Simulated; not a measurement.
Ti2O: strain energy, fitted

Ti2O, P-3m1, a = 2.979 Å, c = 4.805 Å. The structure is a COD entry; whether it is the stable form wasn't checked. The program: PBE, PAW, 420 eV, Γ-centred 18×18×10 mesh on 3 atoms, Gaussian smearing 0.10 eV; no spin polarisation. Series: biaxial strain in the a-b plane, c and atoms relaxed; x is the strain in per cent. y is the free energy over the unstrained cell, V0 = 12.310 Å³/atom.

| x (%) | y (meV/atom) |
| --- | --- |
| -3.0 | 25.32 |
| -2.0 | 10.89 |
| -1.0 | 2.62 |
| 0.0 | 0.00 |
| 1.0 | 2.60 |
| 2.0 | 10.07 |
| 3.0 | ? |

Q: Fit y = c2 x² + c3 x³ to the other rows, turn c2 into a modulus, and predict the missing energy.

A: Least squares on the rows shown. y = 2.6306 x² − 0.059364 x³. In eV per unit strain² c2 is 26.31; M is the biaxial modulus (E = M V0 ε²): 26.31 × 160.2 / (12.310) = 342 GPa. At x = 3.0 the fit asked for gives 22.07 meV/atom. The run gave 21.93 meV/atom, so the fit is 0.14 meV/atom too high, a small miss on the scale of the series.

Spin polarisation was left out, and a magnetic state may lie lower.

Wall-clock times with 3 atoms in the input, where recorded: PBE single point, 11 s; PBE cell relaxation (6 runs), 33 to 45 s each. They ran on one thread (processor not recorded). Each time covers all that its run computed. The program was a development build.
